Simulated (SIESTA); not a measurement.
SiC (Moissanite 3C) under changes of volume

One of the cells (10.346 Å³/atom); the others are scaled copies at fixed shape and fractional positions:

```
CELL_PARAMETERS angstrom
0.00000 2.17900 2.17900
2.17900 0.00000 2.17900
2.17900 2.17900 0.00000
ATOMIC_POSITIONS crystal
Si 0.00000 0.00000 0.00000
C 0.75000 0.75000 0.75000
```

| Item | Value |
| --- | --- |
| Program | SIESTA 5.4.2 |
| Functional | LDA |
| Potentials or basis | PseudoDojo 0.4 standard (LDA files) |
| Basis | DZP (energy shift 0.003 Ry) |
| Grid cutoff | 500 Ry |
| Energy shift | 0.003 Ry |
| k mesh | 10 × 10 × 10 |
| Occupations | fermi-dirac, width 0.05 eV |
| Spin | no spin polarisation |

```tsv
volume (Å³/atom)	energy over the lowest point (meV/atom)	pressure (GPa)	gap on the mesh (eV)
9.725	?	?	?
9.932	6.74	7.7	1.28
10.139	0.24	2.5	1.29
10.346	0.00	-2.1	1.31
10.553	5.46	-6.3	1.32
10.760	16.04	-10.0	1.34
10.967	31.27	-13.4	1.35
```

Question: What does the run at 9.725 Å³/atom give?

Answer: Energy over the lowest point 20.23 meV/atom; pressure 13.3 GPa; gap on the mesh 1.26 eV.

Worked out: A Birch-Murnaghan fit of order 3 (a polynomial in V^(-2/3)) to the other rows has its minimum at 10.25 Å³/atom with B0 = V·E''(V) = 228 GPa and B' = 4.0. It gives 20.19 meV/atom at 9.725 Å³/atom, against the run's 20.23, and -dE/dV = 13.3 GPa, against 13.3. A straight line through the other rows of the gap, of slope 0.735 eV per unit of ln V, extrapolates to 1.26 eV, against the run's 1.26.

Energies are extrapolated to zero smearing.

Caveats: the basis of atomic orbitals isn't converged, which shifts pressures, moduli and gaps.

A mesh can miss the band edges.

Timing: 7 timed runs behind this (LDA single point; inputs of 2 atoms) took 40 to 53 s of wall time each (median 43 s), on one thread of Arm Neoverse V1. Launch command of the longest: `siesta SiC.fdf > SiC.out 2>&1`. The hosts were shared, so the times are rough.
